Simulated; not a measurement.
**W vacancy in WS2**

All numbers below come from an electronic-structure code, DFT PBE, scalar-relativistic, plane waves, PAW. Settings: 420 eV cutoff, 4×3×4 k-mesh, Gaussian smearing of 0.01 eV, collinear spin.

Host crystal, relaxed:

```xyz
3
Lattice="1.5939 0.9202 7.4744 -1.5939 0.9202 7.4744 0.0000 -1.8404 7.4744" Properties=species:S:1:pos:R:3 pbc="T T T"
W     0.0000    0.0000    0.0152
S     0.0000    0.0000    9.0607
S     0.0000    0.0000    5.9186
```

Supercell of 15 atoms, rows in host cell vectors: 1 -2 1; 0 -1 0; 3 -1 -2. Atoms relax at the host's cell, keeping the symmetry that the supercell leaves at the site. The cell is small, so energies carry finite-size errors of tenths of an eV. The host's Kohn–Sham gap is 1.64 eV. Atoms are taken from and returned to the elements' standard states. Charged cells are corrected for image charges with the computed static dielectric tensor (mean 8.8) and aligned with the host's potential at far atoms (alignment terms reach 3.30 eV; the program doubts the alignment in some charges, where it is up to 3.30 eV). No band-filling term is added, and the Fermi level counts from the host's valence band top.

Spin-orbit coupling is left out, which matters for the bands and energies of heavy elements. Starting moments were lost in some runs.

Defect: W vacancy set at (0.001, 0.001, 0.001) of the host cell. Before relaxation its nearest neighbours are 6 S at 2.42 Å.

| charge | E_f at the valence band top (eV) | over the neutral state (eV) | moment (μB) | largest move (Å) | atoms near the site |
| --- | --- | --- | --- | --- | --- |
| 0 | 6.42 | 0.00 | 0.46 | 0.18 | 4 S at 2.45 Å, 2 S at 2.55 Å |
| -1 | 7.04 | 0.63 | 0.00 | 0.22 | 4 S at 2.45 Å, 2 S at 2.59 Å |
| -2 | 8.50 | 2.08 | 0.50 | 0.19 | 4 S at 2.44 Å, 2 S at 2.56 Å |

Among the charges computed the stable one is 0 at the valence band top, changing to -1 at 0.63 eV, changing to -2 at 1.46 eV. In charge 0, -1, -2 the cell has partly filled bands: a level of the defect may be part filled, the carrier may sit in the host's bands, or levels may cross between the k points, so transitions that involve it are doubtful. Without the alignment that the program doubts, the level (0/-1) would lie at -1.05 eV, outside the gap, so these runs don't decide whether the defect changes charge there. Without the alignment that the program doubts, the level (-1/-2) would lie at -0.17 eV, outside the gap, so these runs don't decide whether the defect changes charge there. Fractional moments come from partly filled bands of the small cell.

Cost: 4 runs of about 28 core-minutes in all, on Arm Neoverse V2 (shared hosts).